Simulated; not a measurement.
# BaTiO3 (P1): notebook

Runs on BaTiO3. Level: PBE. Tasks: single point.

Everything below comes from runs of the program. Logs are shortened: lines on timing, memory, paths and dates and some standing lists are left out, and cuts for length are marked.

## (1) The cell of the first run

The typed cell holds 5 atoms: a = 4.000 Å, b = 4.000 Å, c = 4.018 Å, α = 90.00°, β = 90.00°, γ = 90.00°.

## (2) Single point, PBE (all atoms moved at random, sigma 0.05 Å a component)

The input, input.yaml:

```yaml
crystal:
  lattice:
    - [3.9998, 0.0, 0.0]
    - [0.0, 3.9998, 0.0]
    - [0.0, 0.0, 4.018]
  atoms:
    - { symbol: Ba, position: [0.9955672, 0.99064074, 0.00350343] }
    - { symbol: Ti, position: [0.50253669, 0.49192337, 0.46876577] }
    - { symbol: O, position: [0.47921894, 0.51432389, 0.00640652] }
    - { symbol: O, position: [0.50273092, 0.003299, 0.50938249] }
    - { symbol: O, position: [0.01994626, 0.499813, 0.5399418] }
hamiltonian:
  xc: pbe
  pseudopotentials: { kind: paw }
kpoints:
  mp_grid: { grid: [7, 7, 7] }
scf:
  occupations: { method: fermi_dirac, width: 0.05 }
output:
  forces: true
  stress: true
  eigenvalues: true
```

Potentials or basis: built-in PAW.

Run with:

```bash
dft run input.yaml --threads 2 --pin off --max-ram 5632MiB --backend cpu --events-out ev --progress --plain --runs-dir out
```

The log of the run:

```text
Warning: RAYON_NUM_THREADS=2 ignored (pool sized by the plan → 2); use --threads N
Engine: dft, x86_64-unknown-linux-gnu
Pseudopotentials: kind: paw
Pseudopotential: Ba, paw, valence charge 10, recommended cutoff 420 eV (normal), Ba.paw
Pseudopotential: Ti, paw, valence charge 12, recommended cutoff 420 eV (normal), Ti.paw
Pseudopotential: O, paw, valence charge 6, recommended cutoff 420 eV (normal), O.paw
Functional definition: PBE
  parameter kappa = 0.804
  parameter beta = 0.06672455060314922
  exchange = pbe_x(kappa = kappa, mu = beta*pi^2/3)
  correlation = pbe_c(beta = beta)
Crystal: 5 atoms, lattice volume = 64.282 Å³
Basis set: ecut = 420 eV, 1237 PW (Γ), exchange–correlation on 54×54×54 points (8 copies of the dense FFT grid, shifted against one another)
Bands: 25, of which v1, the nominal top of the filled ones, is band 20 counted from 1 (19 counted from 0)
Symmetry: 1 space group operations
Space group: P1 (ITA 1), of the structure as read, at distance tolerance 4.0e-5 Å
k-points: 172 of 343 (time reversal used)
Non-local potential: Ba, projectors of the file, l = 0: 3, l = 1: 2, l = 2: 2, l = 3: 2
Non-local potential: Ti, projectors of the file, l = 0: 3, l = 1: 2, l = 2: 3, l = 3: 1
Non-local potential: O, projectors of the file, l = 0: 2, l = 1: 2, l = 2: 1
PAW form: soft (Blöchl's): semilocal exchange-correlation on the pseudo side does not see the compensation charge
PAW one-centre angular grid: Ba, 194 points (default); XC on 64 Gauss nodes
PAW one-centre angular grid: Ti, 590 points (default); XC on 64 Gauss nodes
PAW one-centre angular grid: O, 110 points (default); XC on 64 Gauss nodes
Initial density: superposition of atomic densities (neutral atoms: chi_scale 0, normalization atom), corrected by the library's trained network
Initial wavefunctions: pseudopotential atomic-orbital guess
Functional: x = pbe(κ = 0.804, μ = 0.2195149727645171), c = pbe(β = 0.06672455060314922)
SCF iter   1: F=—  HF=-10159.407685 eV  |F-HF|=—  |Δ(HF+E_count)|=         —  Δρ=1.70e-3  dr2=1.39e-3  ethr=1.77e-3  ⟨swp⟩=6.0  Hψ=21401  notcnv=0
preconditioner: auto → Resta (q_TF=auto, 2.521 Å⁻¹)  ε∞=5.8  [insulator: Δε(μ)=1.987 eV  Ē_g=11.903 eV  σ=0.050 eV  W_gap=1.00  n_scr=18 (ndim 8)  ℏωp=26.2 eV  f_vac=0.000  D(μ)=0.00/eV (n_scr^D=0)  ε∞_Penn≈5.8]
SCF iter   2: F=—  HF=-10159.408006 eV  |F-HF|=—  |Δ(HF+E_count)|=   3.21e-4  Δρ=8.48e-4  dr2=3.72e-4  ethr=3.47e-6  ⟨swp⟩=2.1  Hψ=8431  notcnv=0
SCF iter   3: F=—  HF=-10159.408162 eV  |F-HF|=—  |Δ(HF+E_count)|=   1.56e-4  Δρ=1.20e-4  dr2=1.60e-5  ethr=9.29e-7  ⟨swp⟩=2.8  Hψ=7074  notcnv=0
SCF iter   4: F=—  HF=-10159.408164 eV  |F-HF|=—  |Δ(HF+E_count)|=   1.45e-6  Δρ=4.55e-5  dr2=1.04e-6  ethr=4.00e-8  ⟨swp⟩=2.0  Hψ=7457  notcnv=0
SCF iter   5: F=—  HF=-10159.408164 eV  |F-HF|=—  |Δ(HF+E_count)|=   1.70e-7  Δρ=1.67e-5  dr2=1.55e-7  ethr=2.61e-9  ⟨swp⟩=2.1  Hψ=7412  notcnv=0
SCF iter   6: F=-10159.408164 eV  HF=-10159.408164 eV  |F-HF|=1.10e-9  |Δ(HF+E_count)|=   2.00e-8  Δρ=4.02e-6  dr2=8.94e-9  ethr=2.50e-10  ⟨swp⟩=8.2  Hψ=21419  notcnv=0
SCF 1 converged in 6 iterations: F = -10159.408164 eV  dr2 = 8.94e-9
SCF converged after 6 iterations
Free energy (F): -10159.408164 eV
Harris-Foulkes:  -10159.408164 eV  (|F-HF|=1.10e-9)
Internal energy: -10159.408164 eV  (E = F + TS)
E sigma→0 (E₀):  -10159.408164 eV
Fermi energy:    11.296776 eV
--- Per-component energies (eV) ---
  E_band       = -140.566051
  E_kinetic    = 970.601906
  E_local      = -2101.379739  (includes V_loc(G=0)·N_el)
  E_nonlocal   = 203.846030
  E_hartree    = 820.934530
  E_xc         = -491.596255
  E_vxc        = -546.311098  (∫ρ·V_xc dr)
  E_paw        = -6744.701969  (= ΣΔE_a)
  E_vpaw       = -309.202066  (= ΣTr[D̂ρ^β])
  E_aug_tail   = 0.007433  (compensation charges beyond the density's cutoff)
  E_ewald      = -2817.120099
  E_smearing   = -0.000000  (= −TS)
  E_closure    = -0.000000  (closes the sum)
  Σ components = -10159.408164   (vs F -10159.408164, Δ=0.00e0)
--- Forces (eV/Å), atoms counted from 1 ---
  atom   1  Ba     0.17307124     0.19927260    -0.34928426
  atom   2  Ti    -0.52593164    -0.10625520     0.59899463
  atom   3  O      0.79749298    -0.31897551     0.99508876
  atom   4  O      0.33803449     0.25121684    -0.31737250
  atom   5  O     -0.78266707    -0.02525471    -0.92741740
  max |Σ_I F_I| component: 9.23e-6 eV/Å
--- Stress (GPa, compression-positive) ---
        2.285995      -0.085853       0.090495
       -0.085853       3.057772       0.602350
        0.090495       0.602350       3.971814
  P = ⅓ Tr σ = 3.1052 GPa (31.052 kbar)
--- Band table (eV; the first three rows and the last of 172) ---
  k-point 0: bands = ["-46.1389", "-22.4096", "-22.3685", "-22.3678", "-14.3791", "-6.5762", "-5.9144", "-5.7966", "0.4220", "0.4248", "0.4387", "7.8433", "8.0034", "8.0531", "8.9340", "8.9357", "9.0836", "9.8104", "9.9321", "10.0114", "12.2497", "12.6287", "12.9274", "14.4646", "14.6675"]
  k-point 1: bands = ["-46.1387", "-22.4190", "-22.3681", "-22.3674", "-14.3574", "-6.5658", "-5.9277", "-5.7880", "0.4509", "0.4535", "0.5198", "7.5643", "7.8854", "7.9401", "8.7137", "8.7941", "9.0045", "9.5368", "9.8374", "9.9411", "12.2655", "12.8793", "13.1283", "14.4685", "15.1148"]
  k-point 2: bands = ["-46.1384", "-22.4401", "-22.3673", "-22.3665", "-14.3080", "-6.6163", "-5.8774", "-5.7625", "0.5179", "0.5206", "0.6996", "6.8748", "7.6297", "7.7500", "8.3728", "8.5431", "8.7619", "8.9494", "9.7586", "9.7930", "12.3049", "13.4440", "13.6059", "14.4719", "15.8673"]
  k-point 171: bands = ["-46.1377", "-22.4163", "-22.4140", "-22.3754", "-14.2336", "-6.6393", "-5.8470", "-5.6380", "0.4157", "0.5773", "0.7561", "6.4641", "7.3343", "7.5475", "7.6463", "8.0451", "8.6230", "9.1914", "9.2694", "9.4305", "13.1352", "13.7364", "13.8251", "15.2619", "16.3461"]
```

It took 14 s on 2 threads of Intel Xeon Platinum 8259CL at 2.50GHz (Skylake/Cascade Lake), shared host; peak memory 0.62 GiB.

Results:

```
Free energy            : -10159.4082 eV
Pressure               : 3.1 GPa
Largest force          : 1.315 eV/Å
Band gap on the k mesh : 2.01 eV, indirect (least direct gap 2.24 eV)
```

Forces in eV/Å, atoms in the order of the input:
```
Ba   0.173  0.199 -0.349
Ti  -0.526 -0.106  0.599
O    0.797 -0.319  0.995
O    0.338  0.251 -0.317
O   -0.783 -0.025 -0.927
```

Caveat: odd divisions of the mesh miss points on the zone boundary, where band edges often lie, so the gap on the mesh can be too wide; the pressure holds a Pulay correction of +0.5 GPa for the finite cutoff; spin-orbit coupling is left out, which moves the levels of the heavy elements; forces of over 1 eV/Å show positions far from the minimum, so gaps and moduli don't describe the material at rest.

## (3) Single point, PBE (all atoms moved at random, sigma 0.05 Å a component)

Edit input.yaml of step 2 so:

```diff
@@ -13,3 +13,3 @@
   xc: pbe
-  pseudopotentials: { kind: paw }
+  pseudopotentials: { kind: paw, level: accurate }
 kpoints:
@@ -22 +22,5 @@
   eigenvalues: true
+  write_density: true
+  write_potential: true
+  elf: true
+  volumetric_format: npy
```

Potentials or basis: built-in PAW earlier set.

Run with:

```bash
dft run input.yaml --threads 2 --pin off --max-ram 5632MiB --backend cpu --events-out ev --progress --plain --runs-dir out
```

Wall time 61 s (2 threads of Intel Xeon Platinum 8259CL at 2.50GHz (Skylake/Cascade Lake), shared host); peak memory 0.98 GiB.

It converged, with:

- Free energy: -10144.3897 eV
- Pressure: 3.1 GPa
- Largest force: 1.315 eV/Å
- Band gap on the k mesh: 2.00 eV, indirect (least direct gap 2.23 eV)

Forces in eV/Å, atoms in the order of the input:
```
Ba   0.173  0.200 -0.349
Ti  -0.525 -0.107  0.597
O    0.797 -0.319  0.995
O    0.338  0.251 -0.317
O   -0.782 -0.025 -0.927
```

Stress tensor (GPa, compression positive):
```
 2.30 -0.09  0.09
-0.09  3.07  0.60
 0.09  0.60  3.96
```

Levels at points of the mesh, in eV from the valence-band top:
```
           k point  band 17  band 18  band 19  band 20  band 21  band 22  band 23  band 24
(0.00, 0.00, 0.00)    -1.16    -0.43    -0.31    -0.23     2.00     2.38     2.68     4.22
```

Caveat: odd divisions of the mesh miss points on the zone boundary, where band edges often lie, so the gap on the mesh can be too wide; spin-orbit coupling is left out, which moves the levels of the heavy elements; forces of over 1 eV/Å show positions far from the minimum, so gaps and moduli don't describe the material at rest.

## (4) Single point, PBE (all atoms moved at random, sigma 0.05 Å a component)

Edit input.yaml of step 3 so:

```diff
@@ -13,3 +13,3 @@
   xc: pbe
-  pseudopotentials: { kind: paw, level: accurate }
+  pseudopotentials: { kind: paw, source: jth }
 kpoints:
```

Potentials or basis: JTH PAW.

Run with:

```bash
dft run input.yaml --threads 2 --pin off --max-ram 5632MiB --backend cpu --events-out ev --progress --plain --runs-dir out
```

Wall time 93 s (2 threads of Intel Xeon Platinum 8259CL at 2.50GHz (Skylake/Cascade Lake), shared host); peak memory 1.5 GiB.

Results (log left out):

- Free energy: -10143.8880 eV
- Pressure: 4.4 GPa
- Largest force: 1.304 eV/Å
- Band gap on the k mesh: 1.97 eV, indirect (least direct gap 2.23 eV)

Forces on the atoms (eV/Å):
```
Ba   0.159  0.229 -0.321
Ti  -0.515 -0.103  0.637
O    0.812 -0.339  0.962
O    0.332  0.247 -0.320
O   -0.788 -0.034 -0.957
```

Stress tensor (GPa, compression positive):
```
 3.58 -0.12  0.08
-0.12  4.40  0.62
 0.08  0.62  5.35
```

Levels at points of the mesh, in eV from the valence-band top:
```
           k point  band 16  band 17  band 18  band 19  band 20  band 21  band 22  band 23  band 24  band 25
(0.00, 0.00, 0.00)    -1.29    -1.14    -0.46    -0.33    -0.25     1.97     2.36     2.66     4.19     4.39
```

Caveat: this barium file gives pressures and gaps apart from those of other sets; odd divisions of the mesh miss points on the zone boundary, where band edges often lie, so the gap on the mesh can be too wide; spin-orbit coupling is left out, which moves the levels of the heavy elements; forces of over 1 eV/Å show positions far from the minimum, so gaps and moduli don't describe the material at rest. A k mesh can miss the band edges.

## (5) Single point, PBE (all atoms moved at random, sigma 0.05 Å a component)

Edit input.yaml of step 4 so:

```diff
@@ -13,3 +13,3 @@
   xc: pbe
-  pseudopotentials: { kind: paw, source: jth }
+  pseudopotentials: { kind: nc, source: spms }
 kpoints:
@@ -22,5 +22 @@
   eigenvalues: true
-  write_density: true
-  write_potential: true
-  elf: true
-  volumetric_format: npy
```

Potentials or basis: SPMS NC.

Run with:

```bash
dft run input.yaml --threads 2 --pin off --max-ram 5632MiB --backend cpu --events-out ev --progress --plain --runs-dir out
```

The log of the run:

```text
Warning: RAYON_NUM_THREADS=2 ignored (pool sized by the plan → 2); use --threads N
[... 1 set-up line as earlier in the session ...]
Pseudopotentials: kind: nc
Pseudopotential: Ba, nc, valence charge 10, recommended cutoff 299.325248705868 eV (normal), Ba.nc.paw
Pseudopotential: Ti, nc, valence charge 12, recommended cutoff 707.4960423956879 eV (normal), Ti.nc.paw
Pseudopotential: O, nc, valence charge 6, recommended cutoff 1034.032677347544 eV (normal), O.nc.paw
[... 5 set-up lines as earlier in the session ...]
[... 42 lines left out ...]
  atom   1  Ba     0.17422479     0.19702035    -0.35448659
  atom   2  Ti    -0.52126500    -0.09715775     0.63323842
  atom   3  O      0.79851484    -0.31996167     0.97834605
  atom   4  O      0.33880137     0.24601375    -0.32300255
  atom   5  O     -0.79026902    -0.02591713    -0.93403704
  max |Σ_I F_I| component: 5.83e-5 eV/Å
--- Stress (GPa, compression-positive) ---
        2.021511      -0.083019       0.095279
       -0.083019       2.793156       0.598893
        0.095279       0.598893       3.725220
  P = ⅓ Tr σ = 2.8466 GPa (28.466 kbar)
--- Band table (eV; the first three rows and the last of 172) ---
  k-point 0: bands = ["-46.1630", "-22.4419", "-22.4035", "-22.4022", "-14.4269", "-6.5517", "-5.8873", "-5.7704", "0.3949", "0.3980", "0.4108", "7.8120", "7.9707", "8.0206", "8.9183", "8.9197", "9.0687", "9.7854", "9.9063", "9.9836", "12.2533", "12.6325", "12.9293", "14.5007", "14.7015"]
  k-point 1: bands = ["-46.1628", "-22.4514", "-22.4032", "-22.4018", "-14.4056", "-6.5417", "-5.9004", "-5.7616", "0.4236", "0.4266", "0.4923", "7.5356", "7.8551", "7.9093", "8.6979", "8.7781", "8.9894", "9.5142", "9.8114", "9.9134", "12.2694", "12.8854", "13.1323", "14.5049", "15.1463"]
  k-point 2: bands = ["-46.1624", "-22.4726", "-22.4023", "-22.4010", "-14.3569", "-6.5927", "-5.8499", "-5.7357", "0.4900", "0.4932", "0.6729", "6.8479", "7.6031", "7.7223", "8.3560", "8.5257", "8.7450", "8.9294", "9.7304", "9.7641", "12.3099", "13.4535", "13.6140", "14.5089", "15.8966"]
  k-point 171: bands = ["-46.1616", "-22.4496", "-22.4484", "-22.4098", "-14.2835", "-6.6140", "-5.8195", "-5.6120", "0.3880", "0.5519", "0.7285", "6.4356", "7.3140", "7.5222", "7.6230", "8.0252", "8.5987", "9.1715", "9.2494", "9.4089", "13.1448", "13.7469", "13.8374", "15.2946", "16.3716"]
```

Wall time 46 s (2 threads of Intel Xeon Platinum 8259CL at 2.50GHz (Skylake/Cascade Lake), shared host); peak memory 0.87 GiB.

Results:

```
Free energy            : -3723.9717 eV
Pressure               : 2.8 GPa
Largest force          : 1.303 eV/Å
Band gap on the k mesh : 2.04 eV, indirect (least direct gap 2.27 eV)
```

Forces on the atoms (eV/Å):
```
Ba   0.174  0.197 -0.354
Ti  -0.521 -0.097  0.633
O    0.799 -0.320  0.978
O    0.339  0.246 -0.323
O   -0.790 -0.026 -0.934
```

Levels at points of the mesh, in eV from the valence-band top:
```tsv
k point	band 18	band 19	band 20	band 21	band 22	band 23
(0.00, 0.00, 0.00)	-0.43	-0.31	-0.23	2.04	2.41	2.71
```

Caveat: odd divisions of the mesh miss points on the zone boundary, where band edges often lie, so the gap on the mesh can be too wide; the pressure holds a Pulay correction of +0.4 GPa for the finite cutoff; spin-orbit coupling is left out, which moves the levels of the heavy elements; forces of over 1 eV/Å show positions far from the minimum, so gaps and moduli don't describe the material at rest.

## (6) Overview

```csv
potentials or basis,cutoff (eV),gap on the mesh (eV),pressure (GPa),largest force (eV/Å)
built-in PAW,420,2.01,3.1,1.31
built-in PAW earlier set,910,2.00,3.1,1.31
JTH PAW,1380,1.97,4.4,1.30
SPMS NC,1034,2.04,2.8,1.30
```

Alike in all rows: task single point; level PBE; no spin polarisation; cell all atoms moved at random, sigma 0.05 Å a component; k mesh 7 × 7 × 7; smearing fermi-dirac 0.05 eV.

Caveats: odd divisions of the mesh miss points on the zone boundary, where band edges often lie, so the gap on the mesh can be too wide; spin-orbit coupling is left out, which moves the levels of the heavy elements; forces of over 1 eV/Å show positions far from the minimum, so gaps and moduli don't describe the material at rest; this barium file gives pressures and gaps apart from those of other sets (some runs).

Absolute energies hang on the potentials; compare differences alone.
